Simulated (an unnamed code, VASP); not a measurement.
## One calculation of Ge3N4, two programs

```
Ge N
1.0
    -3.43260    3.43260    3.43260
     3.43260   -3.43260    3.43260
     3.43260    3.43260   -3.43260
Ge N
6 8
Direct
  0.25000 0.12500 0.87500
  0.87500 0.25000 0.12500
  0.75000 0.37500 0.62500
  0.62500 0.75000 0.37500
  0.12500 0.87500 0.25000
  0.37500 0.62500 0.75000
  0.55520 0.55520 0.55520
  0.44480 0.50000 0.00000
  0.50000 0.00000 0.94480
  0.00000 0.44480 0.50000
  0.94480 0.50000 0.00000
  0.05520 0.05520 0.05520
  0.00000 0.94480 0.50000
  0.50000 0.00000 0.44480
```

Alike in both runs: functional PBE; k mesh 6 × 6 × 6; occupations fermi-dirac, width 0.02 eV; no spin polarisation.

The unnamed code relaxed the structure, and its values are those at the end. VASP's run is a single point on that final structure, the one shown.

|  | VASP | unnamed code |
| --- | --- | --- |
| version | VASP 6.6.1 | unnamed code |
| potentials or method | VASP PAW PBE potentials, release 64 (Ge_d, N) | plane-wave PAW, scalar-relativistic |
| plane-wave cutoff (eV) | 520 | 420 |
| valence electrons in the cell | 124 | 124 |

VASP gave:

* gap on the k mesh at the Fermi level (eV): 1.64
* pressure (GPa): 0.9
* rms of the force components (eV/Å): 0.009

Question: What did the unnamed code give for the same quantities?

Answer: gap on the k mesh at the Fermi level (eV): 1.63; pressure (GPa): 1.4; rms of the force components (eV/Å): 0.015.

The functional is the same, so the differences come from potentials, cutoffs and numerics. The unnamed code warned: «stress_scf_threshold_loose».

A k mesh can miss the band edges.

Cost of the runs:

- unnamed code: 32 s of wall time on 1 thread of an Intel Xeon Platinum 8375C (Ice Lake), started by `dft run input.yaml --threads 1 --pin off --max-ram 2560MiB --backend cpu --events-out ev --progress --plain --runs-dir out`.

Each time is that of a single run on a shared host, so it is rough. The unnamed code's time covers its whole relaxation, of 2 steps. The unnamed code was a development build. These times show the scale of the cost.
